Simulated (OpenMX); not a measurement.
# Re (P6_3/mmc) in OpenMX: notebook

Runs on Re. Level: PBE. Tasks: single point.

Program: OpenMX 3.8.5. These are calculated values, not measurements. Logs are shortened: lines on timing, memory, paths and dates and some standing lists are left out, and cuts for length are marked.

## Step 1: The structure

The structure is hexagonal, space group P6_3/mmc (No. 194). The conventional cell has a = 2.646 Å, b = 2.646 Å, c = 4.272 Å, α = 90.00°, β = 90.00°, γ = 120.00°. Re (site symmetry -6m2) has 12 Re at 2.63 to 2.65 Å as nearest neighbours.

## Step 2: Single point, PBE

Re.dat

```
System.CurrrentDirectory             ./
System.Name                          Re
DATA.PATH                            ./DFT_DATA13
level.of.stdout                      1
level.of.fileout                     0
Species.Number                       1
<Definition.of.Atomic.Species
  Re  Re7.0-s3p2d2f1         Re_PBE13
Definition.of.Atomic.Species>

Atoms.Number                         2
Atoms.SpeciesAndCoordinates.Unit     FRAC
<Atoms.SpeciesAndCoordinates
    1  Re    0.6666666667    0.3333333333    0.7500000000   7.500  7.500
    2  Re    0.3333333333    0.6666666667    0.2500000000   7.500  7.500
Atoms.SpeciesAndCoordinates>

Atoms.UnitVectors.Unit               Ang
<Atoms.UnitVectors
     2.6456303883    0.0000000000    0.0000000000
    -1.3228151941    2.2911831253    0.0000000000
     0.0000000000    0.0000000000    4.2722216014
Atoms.UnitVectors>

scf.XcType                           GGA-PBE
scf.SpinPolarization                 off
scf.ElectronicTemperature            580.226
scf.energycutoff                     400.0
scf.maxIter                          100
scf.EigenvalueSolver                 band
scf.Kgrid                            9 9 5
scf.Mixing.Type                      rmm-diisk
scf.Init.Mixing.Weight               0.05
scf.Min.Mixing.Weight                0.001
scf.Max.Mixing.Weight                0.3
scf.Mixing.History                   25
scf.Mixing.StartPulay                8
scf.criterion                        1.0e-8
scf.stress.tensor                    on
MD.Type                              nomd
```

Potentials or basis: OpenMX 2013 PBE set, Re7.0-s3p2d2f1, grid cutoff 400 Ry.

Command:

```console
> openmx Re.dat -nt 1 > Re.std
```

Re.out:

```text
Required cutoff energy (Ryd) for 3D-grids = 400.0000
      Used cutoff energy (Ryd) for 3D-grids = 412.7609, 412.7609, 378.5598
  Num. of grids of a-, b-, and c-axes = 28, 28, 50

  Num.Grid1.    28
  Num.Grid2.    28
  Num.Grid3.    50

  Cell_Volume =    174.758879418281 (Bohr^3)
  GridVol     =      0.004458134679 (Bohr^3)
  Cell vectors (bohr) of the grid cell (gtv)
    gtv_a =  0.178554160748,  0.000000000000,  0.000000000000
    gtv_b = -0.089277080371,  0.154632439160,  0.000000000000
    gtv_c =  0.000000000000,  0.000000000000,  0.161466563783
    |gtv_a| =  0.178554160748
    |gtv_b| =  0.178554160747
    |gtv_c| =  0.161466563783

***********************************************************

***********************************************************
                  SCF history at MD= 1
***********************************************************

   SCF=   1  NormRD=  1.000000000000  Uele= -39.044488481315
   SCF=   2  NormRD=  0.738027170462  Uele= -39.091726210236
   SCF=   3  NormRD=  0.640724913817  Uele= -39.176143280376
   SCF=   4  NormRD=  0.411649297378  Uele= -39.374055223357
   SCF=   5  NormRD=  0.267337565291  Uele= -39.495387380207
   SCF=   6  NormRD=  0.175607732260  Uele= -39.569835993675
   SCF=   7  NormRD=  0.116682594038  Uele= -39.615575332974
   SCF=   8  NormRD=  0.078389817853  Uele= -39.643721161016
   SCF=   9  NormRD=  0.005266267114  Uele= -39.690353494675
   SCF=  10  NormRD=  0.000188728949  Uele= -39.689540317724
   SCF=  11  NormRD=  0.000025658242  Uele= -39.689541313625
   SCF=  12  NormRD=  0.000002672043  Uele= -39.689536116645
   SCF=  13  NormRD=  0.000000089149  Uele= -39.689535346057
   SCF=  14  NormRD=  0.000000083291  Uele= -39.689535340810

***********************************************************
        Total energy (Hartree) at MD = 1
***********************************************************

  Uele.        -39.689535340810

  Ukin.         49.393247811123
  UH0.       -3209.684549489751
  UH1.           0.009652478613
  Una.         -53.941639699435
  Unl.          -9.544334840491
  Uxc0.        -13.862591990002
  Uxc1.        -13.862591990002
  Ucore.      3085.189873484401
  Uhub.          0.000000000000
  Ucs.           0.000000000000
  Uzs.           0.000000000000
  Uzo.           0.000000000000
  Uef.           0.000000000000
  UvdW           0.000000000000
  Utot.       -166.302934235544

  Note:
[... 19 lines left out ...]
  (see also PRB 72, 045121(2005) for the energy contributions)

  Chemical potential (Hartree)      -0.261642149230

***********************************************************
           Eigenvalues (Hartree) of SCF KS-eq.
***********************************************************

   Chemical Potential (Hatree) =  -0.26164214922952
   Number of States            =  29.99999999999999
   Eigenvalues
              Up-spin           Down-spin

   kloop=0
   k1=  -0.44444 k2=  -0.44445 k3=  -0.40000

    1   -3.17592944496599  -3.17592944496599
    2   -3.17527784070827  -3.17527784070827
    3   -1.82091860836015  -1.82091860836015
    4   -1.81703448815466  -1.81703448815466
    5   -1.78295097664820  -1.78295097664820
    6   -1.77694227301076  -1.77694227301076
[... 15 lines left out ...]
   22    0.20308757355183   0.20308757355183
   23    0.34516168114111   0.34516168114111
   [... 29 higher levels ...]

   kloop=1
   k1=  -0.44444 k2=  -0.44445 k3=  -0.20000

    1   -3.17644034201704  -3.17644034201704
    2   -3.17473141538165  -3.17473141538165
    3   -1.81911986261187  -1.81911986261187
    4   -1.80912893643487  -1.80912893643487
    5   -1.78926333957875  -1.78926333957875
    6   -1.78049323627518  -1.78049323627518
[... 15 lines left out ...]
   22    0.21103860861166   0.21103860861166
   23    0.26579651907153   0.26579651907153
   [... 29 higher levels ...]

   [... 200 further k-points ...]

   kloop=202
   k1=   0.00000 k2=  -0.00000 k3=   0.00000

    1   -3.18527511988849  -3.18527511988849
    2   -3.17599549855740  -3.17599549855740
    3   -1.82689035157089  -1.82689035157089
    4   -1.76547152330424  -1.76547152330424
    5   -1.76538798977550  -1.76538798977550
    6   -1.75478157364145  -1.75478157364145
[... 15 lines left out ...]
   22    0.23717612928908   0.23717612928908
   23    0.32748785976334   0.32748785976334
   [... 29 higher levels ...]

***********************************************************
                   Mulliken populations
***********************************************************

  Total spin moment (muB)   0.000000000

                    Up spin      Down spin     Sum           Diff
      1   Re      7.500000000  7.500000000  14.999999999   0.000000000
      2   Re      7.500000000  7.500000000  15.000000001   0.000000000

 Sum of MulP: up   =    15.00000 down          =    15.00000
              total=    30.00000 ideal(neutral)=    30.00000

  Decomposed Mulliken populations

    1   Re          Up spin      Down spin     Sum           Diff
            multiple
  s           0    1.001905877  1.001905877   2.003811754   0.000000000
   sum over m      1.001905877  1.001905877   2.003811754   0.000000000
  s           1    0.319832622  0.319832622   0.639665244   0.000000000
   sum over m      0.319832622  0.319832622   0.639665244   0.000000000
  s           2    0.008207400  0.008207400   0.016414800   0.000000000
   sum over m      0.008207400  0.008207400   0.016414800   0.000000000
   sum over m+mul  1.329945899  1.329945899   2.659891798   0.000000000
  px          0    0.997803633  0.997803633   1.995607266   0.000000000
  py          0    0.997786666  0.997786666   1.995573332   0.000000000
  pz          0    0.998316466  0.998316466   1.996632931   0.000000000
   sum over m      2.993906765  2.993906765   5.987813529   0.000000000
  px          1    0.124653467  0.124653467   0.249306934   0.000000000
  py          1    0.124686290  0.124686290   0.249372579   0.000000000
  pz          1    0.130078268  0.130078268   0.260156536   0.000000000
   sum over m      0.379418024  0.379418024   0.758836049   0.000000000
   sum over m+mul  3.373324789  3.373324789   6.746649578   0.000000000
  d3z^2-r^2   0    0.535752653  0.535752653   1.071505305   0.000000000
  dx^2-y^2    0    0.536639724  0.536639724   1.073279447   0.000000000
  dxy         0    0.537250706  0.537250706   1.074501412   0.000000000
  dxz         0    0.527194417  0.527194417   1.054388833   0.000000000
  dyz         0    0.527222285  0.527222285   1.054444569   0.000000000
   sum over m      2.664059783  2.664059783   5.328119566   0.000000000
  d3z^2-r^2   1   -0.002986006 -0.002986006  -0.005972013   0.000000000
  dx^2-y^2    1   -0.001089138 -0.001089138  -0.002178275   0.000000000
  dxy         1   -0.001024718 -0.001024718  -0.002049437   0.000000000
  dxz         1    0.001764957  0.001764957   0.003529913   0.000000000
  dyz         1    0.001741476  0.001741476   0.003482953   0.000000000
   sum over m     -0.001593429 -0.001593429  -0.003186859   0.000000000
   sum over m+mul  2.662466354  2.662466354   5.324932708   0.000000000
  f5z^2-3r^2  0    0.028962791  0.028962791   0.057925582   0.000000000
  f5xz^2-xr^2 0    0.011541410  0.011541410   0.023082820   0.000000000
  f5yz^2-yr^2 0    0.011554774  0.011554774   0.023109547   0.000000000
  fzx^2-zy^2  0    0.023003160  0.023003160   0.046006320   0.000000000
  fxyz        0    0.023023633  0.023023633   0.046047267   0.000000000
  fx^3-3*xy^2 0    0.008536808  0.008536808   0.017073617   0.000000000
  f3yx^2-y^3  0    0.027640382  0.027640382   0.055280764   0.000000000
   sum over m      0.134262958  0.134262958   0.268525916   0.000000000
   sum over m+mul  0.134262958  0.134262958   0.268525916   0.000000000

    2   Re          Up spin      Down spin     Sum           Diff
            multiple
  s           0    1.001905877  1.001905877   2.003811754   0.000000000
   sum over m      1.001905877  1.001905877   2.003811754   0.000000000
  s           1    0.319832622  0.319832622   0.639665244   0.000000000
   sum over m      0.319832622  0.319832622   0.639665244   0.000000000
  s           2    0.008207400  0.008207400   0.016414800   0.000000000
   sum over m      0.008207400  0.008207400   0.016414800   0.000000000
   sum over m+mul  1.329945899  1.329945899   2.659891798   0.000000000
  px          0    0.997803633  0.997803633   1.995607266   0.000000000
  py          0    0.997786666  0.997786666   1.995573332   0.000000000
  pz          0    0.998316466  0.998316466   1.996632931   0.000000000
   sum over m      2.993906764  2.993906764   5.987813529   0.000000000
  px          1    0.124653467  0.124653467   0.249306934   0.000000000
  py          1    0.124686290  0.124686290   0.249372579   0.000000000
  pz          1    0.130078268  0.130078268   0.260156536   0.000000000
   sum over m      0.379418024  0.379418024   0.758836049   0.000000000
   sum over m+mul  3.373324789  3.373324789   6.746649578   0.000000000
  d3z^2-r^2   0    0.535752653  0.535752653   1.071505305   0.000000000
  dx^2-y^2    0    0.536639724  0.536639724   1.073279448   0.000000000
  dxy         0    0.537250706  0.537250706   1.074501412   0.000000000
  dxz         0    0.527194417  0.527194417   1.054388834   0.000000000
  dyz         0    0.527222285  0.527222285   1.054444569   0.000000000
   sum over m      2.664059784  2.664059784   5.328119568   0.000000000
  d3z^2-r^2   1   -0.002986006 -0.002986006  -0.005972013   0.000000000
  dx^2-y^2    1   -0.001089138 -0.001089138  -0.002178275   0.000000000
  dxy         1   -0.001024718 -0.001024718  -0.002049437   0.000000000
  dxz         1    0.001764957  0.001764957   0.003529913   0.000000000
  dyz         1    0.001741476  0.001741476   0.003482953   0.000000000
   sum over m     -0.001593429 -0.001593429  -0.003186859   0.000000000
   sum over m+mul  2.662466354  2.662466354   5.324932709   0.000000000
  f5z^2-3r^2  0    0.028962791  0.028962791   0.057925582   0.000000000
  f5xz^2-xr^2 0    0.011541410  0.011541410   0.023082820   0.000000000
  f5yz^2-yr^2 0    0.011554774  0.011554774   0.023109547   0.000000000
  fzx^2-zy^2  0    0.023003160  0.023003160   0.046006320   0.000000000
  fxyz        0    0.023023633  0.023023633   0.046047267   0.000000000
  fx^3-3*xy^2 0    0.008536808  0.008536808   0.017073617   0.000000000
  f3yx^2-y^3  0    0.027640382  0.027640382   0.055280764   0.000000000
   sum over m      0.134262958  0.134262958   0.268525916   0.000000000
   sum over m+mul  0.134262958  0.134262958   0.268525916   0.000000000

***********************************************************
       xyz-coordinates (Ang) and forces (Hartree/Bohr)
***********************************************************

<coordinates.forces
  2
    1    Re     1.32282   0.76373   3.20417   0.000088381750  0.001043885586  0.000000028268
    2    Re    -0.00000   1.52746   1.06806  -0.000088381751 -0.001043885586 -0.000000028268
coordinates.forces>

***********************************************************
       Fractional coordinates of the final structure
***********************************************************

     1     Re     0.66666666670000   0.33333333330000   0.75000000000000
     2     Re     0.33333333330000   0.66666666670000   0.25000000000000
```

Wall time 7.5 min (1 thread of AMD EPYC, shared host); peak memory 0.86 GiB.

Results:

```yaml
Free_energy: -4525.3470 eV
Pressure: 72.9 GPa
Largest_force: 0.054 eV/Å
Band_gap_on_the_k_mesh: none (metal or under the smearing width)
```

Forces on the atoms (eV/Å):
```
Re   0.005  0.054  0.000
Re  -0.005 -0.054  0.000
```

Caveat: the cell as given lies far from equilibrium; the basis of atomic orbitals isn't converged, which shifts pressures, moduli and gaps. Spin-orbit coupling is left out, which matters for the levels of Re.

(Part 1 of 2 ends here.)
